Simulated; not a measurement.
The calculation used DFT PBE, scalar-relativistic, plane waves, PAW. Settings: cutoff 420 eV, Γ-centred meshes spaced at most about 0.3 Å⁻¹, and about 0.25 Å⁻¹ or finer for metals (2π included), Gaussian smearing. No spin polarisation in the final relaxations.

All energies are static (0 K, no zero-point motion).

Two relaxed structures of PdS2:

A.

```xyz
3
Lattice="3.2172 0.0000 0.0000 0.0000 3.8235 0.0000 0.0000 0.0000 4.9185" Properties=species:S:1:pos:R:3 pbc="T T T"
Pd    1.6086    1.9117    2.4593
S     1.6086    0.0000    1.0204
S     1.6086    0.0000    3.8981
```

B.

```xyz
3
Lattice="3.4652 0.0000 0.0000 0.0000 3.4652 0.0000 0.0000 0.0000 4.7629" Properties=species:S:1:pos:R:3 pbc="T T T"
Pd    1.7326    1.7326    0.0000
S     0.0000    0.0000    0.0000
S     1.7326    1.7326    2.3815
```

Task: Which is lower in energy, and by how much?

Result: A is lower, by 0.38 eV/atom. A has space group Pmmm (No. 47), 20.2 Å³/atom and no gap on its mesh; B has space group P4/mmm (No. 123), 19.1 Å³/atom and no gap. Counting S atoms around Pd (those within 1.25 times the shortest such distance or 1.15 times the sum of covalent radii, 1.27 where that leaves under three), A has Pd 4 and B has Pd 6. A holds S–S pairs (shortest 2.04 Å); in B the shortest S–S distance is 3.42 Å. The lower one is the more open, so pressure narrows the difference. Both come from invented guesses. A third cell relaxed alike, in Pbca (a cell as deposited in COD), lies 279 meV/atom below the lower of the two.

Cells relaxed within their symmetry can be saddle points.

Time and hardware: 3 of the runs behind this (PBE cell relaxation; inputs of 3 to 12 atoms) took 55 s to 8.1 min of wall time each, on one thread of Arm Neoverse V2. Launch command: `dft run input.yaml --threads 1 --pin off --max-ram 2560MiB --backend cpu --events-out ev --progress --plain --runs-dir out`. The hosts were shared with other jobs. The program was a development build.
